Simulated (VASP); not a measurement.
LaF3:

```
La F
1.0
    -1.94111    1.94111    3.33481
     1.94111   -1.94111    3.33481
     1.94111    1.94111   -3.33481
La F
1 3
Direct
  0.00000 0.00000 0.00000
  0.25000 0.75000 0.50000
  0.50000 0.50000 0.00000
  0.75000 0.25000 0.50000
```

Measurements of this composition are mostly on another form, of space group No. 165.

- Program: VASP 6.6.1
- Task: single point
- Functional: PBE
- Potentials or basis: VASP PAW PBE potentials, release 64 (La, F)
- Cutoff: 520 eV
- k mesh: 10 × 10 × 10
- Occupations: fermi-dirac, width 0.05 eV
- Spin: no spin polarisation

On this cell: pressure 0.0 GPa; largest force under 0.003 eV/Å; band gap on the k mesh 4.93 eV, direct.

The same run follows on a disturbed copy (atoms moved at random, drawn with an rms of 0.05 Å):

```
La F
1.0
    -1.94111    1.94111    3.33481
     1.94111   -1.94111    3.33481
     1.94111    1.94111   -3.33481
La F
1 3
Direct
  0.00297 0.00560 0.01612
  0.25213 0.75860 0.51148
  0.50065 0.49816 0.00335
  0.75394 0.25107 0.50160
```

**Question.** What does the disturbed cell give?

**Answer.** The energy moves by +1.5 meV/atom; pressure 0.1 GPa; largest force 0.208 eV/Å; band gap on the k mesh 4.94 eV, direct.

Forces in eV/Å, atoms in the order of the input:
```
La  -0.011 -0.022  0.083
F   -0.149  0.024 -0.069
F    0.011 -0.029  0.128
F    0.149  0.027 -0.142
```

Stress tensor (GPa, compression positive):
```
-0.07  0.01  0.33
 0.01  0.27 -0.04
 0.33 -0.04  0.07
```

Caveats: spin-orbit coupling is left out, which moves the levels of the heavy elements.

A k mesh can miss the band edges.

Of two timed runs behind this (PBE single point; inputs of 4 atoms), the shorter took 2.4 min of wall time and the longer 14 min, on one MPI rank of Intel Xeon Platinum 8375C (Ice Lake). Launch command: `mpirun -np 1 vasp_std > vasp.out`. The hosts were shared, so the times are rough.
